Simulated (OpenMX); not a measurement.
Crystal: Sn2Pt.

```xyz
3
Lattice="0.0000 3.2125 3.2125 3.2125 0.0000 3.2125 3.2125 3.2125 0.0000" Properties=species:S:1:pos:R:3 pbc="T T T"
Pt    0.0000    0.0000    0.0000
Sn    4.8187    4.8187    4.8187
Sn    1.6062    1.6062    1.6062
```

Base run:

- Program: OpenMX 3.8.5
- Functional: PBE
- Dispersion: D4
- Potentials or basis: OpenMX 2013 PBE set, Pt7.0-s3p2d2f1, Sn7.0-s3p2d2, grid cutoff 500 Ry
- k mesh: 5 × 5 × 5
- Occupations: fermi-dirac, width 0.05 eV
- Spin: no spin polarisation

Its results: band gap on the k mesh none (metal or under the smearing width); pressure -6.9 GPa.

**Question.** After a change of settings the same cell gave: band gap on the k mesh none (metal or under the smearing width); pressure -3.2 GPa. Which change was it?
A. dispersion from D4 to none
B. dispersion from D4 to D3(BJ)
C. dispersion from D4 to D3

**Answer.** A.

Dispersion adds attraction, which lowers the pressure at fixed volume and, as a term added to the energy, leaves the levels alone.

Caveats: the basis of atomic orbitals isn't converged, which shifts pressures, moduli and gaps; pairwise dispersion overbinds metals, which lowers pressure and volume (some runs).

Wall times with 3 atoms in the input: PBE+D3(BJ) single point, 4.1 min; PBE+D4 single point, 4.1 min; PBE+D3 single point, 4.2 min; PBE single point, 4.3 min. They ran on one thread of Intel Xeon 6975P-C (Granite Rapids). The times give a sense of scale, and aren't a controlled comparison. The hosts were shared with other jobs.
